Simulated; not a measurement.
# MnGaGe (P4/nmm): a series of runs

The runs below take MnGaGe through single point, with PBEsol.

Program: an electronic-structure code. These are calculated values, not measurements. Logs are shortened: lines on timing, memory, paths and dates and some standing lists are left out, and cuts for length are marked.

**1. The structure**

It takes space group P4/nmm (No. 129, tetragonal). Conventional cell: a = 3.946 Å, b = 3.946 Å, c = 5.911 Å, α = 90.00°, β = 90.00°, γ = 90.00°. Ge (site symmetry 4mm) has 5 Ga at 2.50 to 2.79 Å and 4 Mn at 2.58 Å as nearest neighbours. Ga (site symmetry 4mm) is surrounded by 5 Ge at 2.50 to 2.79 Å and 4 Mn at 2.64 Å. Around Mn (site symmetry -4m2) lie 4 Ge at 2.58 Å and 4 Ga at 2.64 Å and 4 Mn at 2.79 Å.

The cell is a database's computed one.

**2. Single point, PBEsol, collinear spin, program default start**

File input.yaml:

```yaml
crystal:
  lattice:
    - [3.945957, 0.0, 0.0]
    - [0.0, 3.945957, 0.0]
    - [0.0, 0.0, 5.910882]
  atoms:
    - { symbol: Ge, position: [0.5, 0.0, 0.719053] }
    - { symbol: Ge, position: [0.0, 0.5, 0.280947] }
    - { symbol: Ga, position: [0.5, 0.0, 0.296227] }
    - { symbol: Ga, position: [0.0, 0.5, 0.703773] }
    - { symbol: Mn, position: [0.5, 0.5, 0.0] }
    - { symbol: Mn, position: [0.0, 0.0, 0.0] }
hamiltonian:
  xc: pbesol
  pseudopotentials: { kind: paw }
magnetization:
  spin_polarized: true
  initial_magnetization: 0.0
  spin_locking: { lock_magnetization: hard }
kpoints:
  mp_grid: { grid: [6, 6, 4] }
scf:
  occupations: { method: fermi_dirac, width: 0.05 }
  lower_state_search: "off"
output:
  forces: true
  stress: true
  eigenvalues: true
  write_density: true
  write_potential: true
  elf: true
  volumetric_format: npy
```

Potentials or basis: built-in PAW.

The run is started by

```sh
> dft run input.yaml --threads 2 --pin off --max-ram 5632MiB --backend cpu --events-out ev --progress --plain --runs-dir out
```

Output:

```text
Warning: output.stress: scf.convergence.dr2_threshold = 1e-7 eV (the SCF's general default) is looser than the 6e-10 eV advised for a printed stress (1e-10 eV for each atom of the cell: 6). What an SCF threshold leaves in a stress goes as its square root, and in the free energy as the threshold itself, and one threshold admits the most on a small cell: of the crystals measured, under no hybrid functional and no lock of the moments, on runs that ended without the residual-converged pass, on stresses that held no estimate of that error, the worst erred by over 100 MPa in a component at 1e-7 eV an atom and by under 5 at 1e-10. Set scf.convergence.dr2_threshold to 6e-10 eV or tighter. The threshold is an SCF's pass mark: one that does not reach it within its budget of iterations ends unconverged, or closes short of it on a stop that the run arms, and scf.convergence.dr2_threshold's page says what that costs each kind of run
Warning: RAYON_NUM_THREADS=2 ignored (pool sized by the plan → 2); use --threads N
Engine: dft, aarch64-unknown-linux-gnu
Pseudopotentials: kind: paw
Pseudopotential: Ge, paw, valence charge 14, recommended cutoff 420 eV (normal), Ge.paw
Pseudopotential: Ga, paw, valence charge 13, recommended cutoff 420 eV (normal), Ga.paw
Pseudopotential: Mn, paw, valence charge 15, recommended cutoff 420 eV (normal), Mn.paw
Functional definition: PBEsol
  exchange = pbesol_x
  correlation = pbesol_c
Crystal: 6 atoms, lattice volume = 92.036 Å³
Basis set: ecut = 420 eV, 1803 PW (Γ), exchange–correlation on 54×54×80 points (8 copies of the dense FFT grid, shifted against one another)
Bands: 51, of which v1, the nominal top of the filled ones, is band 42 counted from 1 (41 counted from 0)
Symmetry: 16 space group operations
Space group: P4/nmm (ITA 129), of the structure as read, at distance tolerance 4.5e-5 Å
k-points: 30 of 144
Non-local potential: Ge, projectors of the file, l = 0: 2, l = 1: 2, l = 2: 3, l = 3: 1
Non-local potential: Ga, projectors of the file, l = 0: 2, l = 1: 2, l = 2: 3, l = 3: 1
Non-local potential: Mn, projectors of the file, l = 0: 3, l = 1: 2, l = 2: 3, l = 3: 1
PAW form: soft (Blöchl's): semilocal exchange-correlation on the pseudo side does not see the compensation charge
PAW frozen core: Ge, regenerated for the run's functional, and the local potential with it (the file was generated under x = pbe(κ = 0.804, μ = 0.2195149727645171), c = pbe(β = 0.06672455060314922))
PAW frozen core: Ga, regenerated for the run's functional, and the local potential with it (the file was generated under x = pbe(κ = 0.804, μ = 0.2195149727645171), c = pbe(β = 0.06672455060314922))
PAW frozen core: Mn, regenerated for the run's functional, and the local potential with it (the file was generated under x = pbe(κ = 0.804, μ = 0.2195149727645171), c = pbe(β = 0.06672455060314922))
PAW one-centre angular grid: Ge, 590 points (default); XC on 64 Gauss nodes
PAW one-centre angular grid: Ga, 590 points (default); XC on 64 Gauss nodes
PAW one-centre angular grid: Mn, 590 points (default); XC on 64 Gauss nodes
Initial density: superposition of atomic densities (chi_scale 0.1, normalization cell, long waves kept (reshape's long-wave potential 0.07 eV rms))
Initial wavefunctions: pseudopotential atomic-orbital guess
[... 26 lines left out ...]
Harris-Foulkes:  -23730.918778 eV  (|F-HF|=2.41e-9)
Internal energy: -23730.828384 eV  (E = F + TS)
E sigma→0 (E₀):  -23730.873581 eV
Entropy (-TS):   -0.090394 eV (-15.066 meV/atom)
Fermi energy:    13.190708 (↑ 13.190708, ↓ 13.190708) eV
--- Per-component energies (eV) ---
  E_band       = -664.816181
  E_kinetic    = 1072.248128
  E_local      = -11854.717598  (includes V_loc(G=0)·N_el)
  E_nonlocal   = 2175.001812
  E_hartree    = 5263.387495
  E_xc         = -515.550947
  E_vxc        = -539.666727  (∫ρ·V_xc dr)
  E_paw        = -10397.067097  (= ΣΔE_a)
  E_vpaw       = -2044.459809  (= ΣTr[D̂ρ^β])
  E_aug_tail   = 0.000049  (compensation charges beyond the density's cutoff)
  E_ewald      = -9478.031355
  E_core_change = 3.901129  (= ΣΔE_core)
  E_smearing   = -0.090394  (= −TS)
  E_closure    = 0.000000  (closes the sum)
  Σ components = -23730.918778   (vs F -23730.918778, Δ=0.00e0)
--- Forces (eV/Å), atoms counted from 1 ---
  atom   1  Ge     0.00000000     0.00000000     1.41800298
  atom   2  Ge     0.00000000     0.00000000    -1.41800298
  atom   3  Ga     0.00000000     0.00000000    -1.03133797
  atom   4  Ga     0.00000000     0.00000000     1.03133797
  atom   5  Mn     0.00000000     0.00000000     0.00000000
  atom   6  Mn     0.00000000     0.00000000    -0.00000000
  max |Σ_I F_I| component: 4.44e-16 eV/Å
--- Stress (GPa, compression-positive) ---
       -8.152172       0.000000       0.000000
        0.000000      -8.152172       0.000000
        0.000000       0.000000     -15.874970
  P = ⅓ Tr σ = -10.7264 GPa (-107.264 kbar)
--- Band table (eV; the first three rows and the last of 60) ---
  k-point 0 ↑: bands = ["-65.4005", "-65.3761", "-34.3425", "-34.3356", "-34.3356", "-34.3146", "-34.2190", "-34.2190", "-11.3186", "-11.3145", "-11.3133", "-11.3100", "-11.2754", "-11.2754", "-11.2689", "-11.2684", "-11.2684", "-11.2641", "-1.7085", "-1.6781", "-1.6532", "-1.6523", "-1.6326", "-1.6252", "-1.6252", "-1.6086", "-1.5979", "-1.5979", "1.0036", "4.1853", "7.0069", "8.0927", "10.3181", "10.3181", "10.6549", "10.6549", "11.0388", "11.2916", "12.2877", "12.5289", "12.7336", "12.9932", "12.9932", "13.8479", "14.4956", "16.3348", "16.3348", "17.3322", "17.5362", "18.3089", "18.3089"]
  k-point 1 ↑: bands = ["-65.4005", "-65.3761", "-34.3425", "-34.3356", "-34.3356", "-34.3146", "-34.2190", "-34.2190", "-11.3178", "-11.3141", "-11.3141", "-11.3104", "-11.2754", "-11.2754", "-11.2684", "-11.2684", "-11.2684", "-11.2640", "-1.7014", "-1.6750", "-1.6553", "-1.6517", "-1.6341", "-1.6251", "-1.6251", "-1.6124", "-1.5980", "-1.5980", "1.2525", "3.3157", "7.8052", "8.7319", "9.8984", "9.8984", "10.1301", "11.2920", "11.3335", "11.3335", "12.0449", "12.6000", "12.9920", "12.9920", "13.8478", "14.0220", "14.4956", "15.2531", "15.2531", "16.2947", "16.8221", "17.8760", "18.6545"]
  k-point 2 ↑: bands = ["-65.4005", "-65.3761", "-34.3425", "-34.3356", "-34.3356", "-34.3146", "-34.2190", "-34.2190", "-11.3162", "-11.3157", "-11.3136", "-11.3109", "-11.2754", "-11.2754", "-11.2684", "-11.2684", "-11.2680", "-11.2640", "-1.6932", "-1.6703", "-1.6599", "-1.6498", "-1.6359", "-1.6250", "-1.6250", "-1.6173", "-1.5981", "-1.5981", "1.7715", "2.3867", "8.2496", "9.3153", "9.7079", "9.7079", "10.5696", "11.0114", "11.2925", "11.8796", "11.8796", "12.6776", "13.0225", "13.0225", "13.8476", "14.3902", "14.3902", "14.4956", "15.0928", "15.3482", "16.4422", "17.1491", "18.7767"]
  k-point 29 ↓: bands = ["-65.3882", "-65.3882", "-34.3510", "-34.3510", "-34.3281", "-34.3281", "-34.2077", "-34.2077", "-11.3176", "-11.3176", "-11.3051", "-11.3051", "-11.2768", "-11.2768", "-11.2706", "-11.2706", "-11.2606", "-11.2606", "-1.7282", "-1.7282", "-1.6335", "-1.6335", "-1.6211", "-1.6211", "-1.6085", "-1.6085", "-1.6077", "-1.6077", "4.6745", "4.6745", "7.0611", "7.0611", "8.2909", "8.2909", "8.3671", "8.3671", "10.9030", "10.9030", "11.8124", "11.8124", "12.8339", "12.8339", "13.3079", "13.3079", "14.7598", "14.7598", "16.1539", "16.1539", "17.6006", "17.6006", "18.9125"]
```

rho_z.tsv:

```text
# z_ang	rho[e/angstrom^3]	rho_spin[e/angstrom^3]
# format = dft-planar-average/11
# lattice	3.945957000	0.000000000	0.000000000
# lattice	0.000000000	3.945957000	0.000000000
# lattice	0.000000000	0.000000000	5.910882000
# sites	6
# site	32	1.972978500	0.000000000	4.250237435
# site	32	0.000000000	1.972978500	1.660644565
# site	31	1.972978500	0.000000000	1.750962842
# site	31	0.000000000	1.972978500	4.159919158
# site	25	1.972978500	1.972978500	0.000000000
# site	25	0.000000000	0.000000000	0.000000000
0.000000	2.267316e0	0.000000e0
0.147772	2.021903e0	0.000000e0
0.295544	1.462333e0	0.000000e0
0.443316	9.132465e-1	0.000000e0
0.591088	5.566733e-1	0.000000e0
0.738860	3.931070e-1	0.000000e0
[... 32 lines left out ...]
5.615338	1.462333e0	0.000000e0
5.763110	2.021903e0	0.000000e0
```

v_z.tsv:

```text
# z_ang	v_es[eV]	v_tot_up[eV]	v_tot_dn[eV]
# format = dft-planar-average/11
# xc	pbesol
# density_cutoff_ev	1680
# datasets	Ge=:simpson_from_first_knot:soft:shift=-1170623	Ga=:simpson_from_first_knot:soft:shift=-1252651	Mn=:simpson_from_first_knot:soft:shift=-858434
# lattice	3.945957000	0.000000000	0.000000000
# lattice	0.000000000	3.945957000	0.000000000
# lattice	0.000000000	0.000000000	5.910882000
# sites	6
# site	32	1.972978500	0.000000000	4.250237435
# site	32	0.000000000	1.972978500	1.660644565
# site	31	1.972978500	0.000000000	1.750962842
# site	31	0.000000000	1.972978500	4.159919158
# site	25	1.972978500	1.972978500	0.000000000
# site	25	0.000000000	0.000000000	0.000000000
0.000000	4.947121e-1	-1.306579e1	-1.306579e1
0.147772	9.176273e-1	-1.247231e1	-1.247231e1
0.295544	2.193633e0	-1.074482e1	-1.074482e1
0.443316	4.228046e0	-8.133845e0	-8.133845e0
0.591088	6.591937e0	-5.228028e0	-5.228028e0
0.738860	8.445429e0	-3.000223e0	-3.000223e0
[... 32 lines left out ...]
5.615338	2.193633e0	-1.074482e1	-1.074482e1
5.763110	9.176273e-1	-1.247231e1	-1.247231e1
```

Run time: 9.7 s. Hardware: 2 threads of Arm Neoverse V2, shared host; peak memory 0.51 GiB.

What came out:

- Free energy: -23730.9188 eV
- Pressure: -10.7 GPa
- Largest force: 1.418 eV/Å
- Net moment: 0.00 μB per cell
- Absolute moment: 0.00 μB per cell

Forces in eV/Å, atoms in the order of the input:
```
Ge   0.000  0.000  1.418
Ge   0.000  0.000 -1.418
Ga   0.000  0.000 -1.031
Ga   0.000  0.000  1.031
Mn   0.000  0.000  0.000
Mn   0.000  0.000  0.000
```

Caveat: the total moment is fixed, so each spin has its own Fermi level; the PAW data sets come from PBE, with cores solved anew for the run's functional, which leaves a small shift of forces and pressure; forces of over 1 eV/Å show positions far from the minimum, so gaps and moduli don't describe the material at rest; the thresholds are loose for stress.

**3. Single point, PBEsol, collinear spin, ferromagnetic start**

Changes to input.yaml since step 2:

```diff
@@ -10,4 +10,4 @@
     - { symbol: Ga, position: [0.0, 0.5, 0.703773] }
-    - { symbol: Mn, position: [0.5, 0.5, 0.0] }
-    - { symbol: Mn, position: [0.0, 0.0, 0.0] }
+    - { symbol: Mn, position: [0.5, 0.5, 0.0], spin: 1.0 }
+    - { symbol: Mn, position: [0.0, 0.0, 0.0], spin: 1.0 }
 hamiltonian:
@@ -17,3 +17,3 @@
   spin_polarized: true
-  initial_magnetization: 0.0
+  initial_magnetization: 2.0
   spin_locking: { lock_magnetization: hard }
@@ -28,5 +28 @@
   eigenvalues: true
-  write_density: true
-  write_potential: true
-  elf: true
-  volumetric_format: npy
```

Potentials or basis: built-in PAW.

The run is started by

```sh
> dft run input.yaml --threads 2 --pin off --max-ram 5632MiB --backend cpu --events-out ev --progress --plain --runs-dir out
```

Wall time 10 s (2 threads of Arm Neoverse V2, shared host); peak memory 0.53 GiB.

The run converged. Its results:

| Item | Value |
| --- | --- |
| Free energy | -23731.2651 eV |
| Pressure | -9.8 GPa |
| Largest force | 1.200 eV/Å |
| Net moment | 2.00 μB per cell |
| Absolute moment | 2.77 μB per cell |
| Site moments | Ge -0.06; Ga -0.04; Mn +1.16 μB |

Forces in eV/Å, atoms in the order of the input:
```
Ge   0.000  0.000  1.200
Ge   0.000  0.000 -1.200
Ga   0.000  0.000 -0.872
Ga   0.000  0.000  0.872
Mn   0.000  0.000  0.000
Mn   0.000  0.000  0.000
```

Stress tensor (GPa, compression positive):
```
 -7.87   0.00   0.00
  0.00  -7.87   0.00
  0.00   0.00 -13.61
```

Caveat: the total moment is fixed, so each spin has its own Fermi level; the PAW data sets come from PBE, with cores solved anew for the run's functional, which leaves a small shift of forces and pressure; forces of over 1 eV/Å show positions far from the minimum, so gaps and moduli don't describe the material at rest; the thresholds are loose for stress.
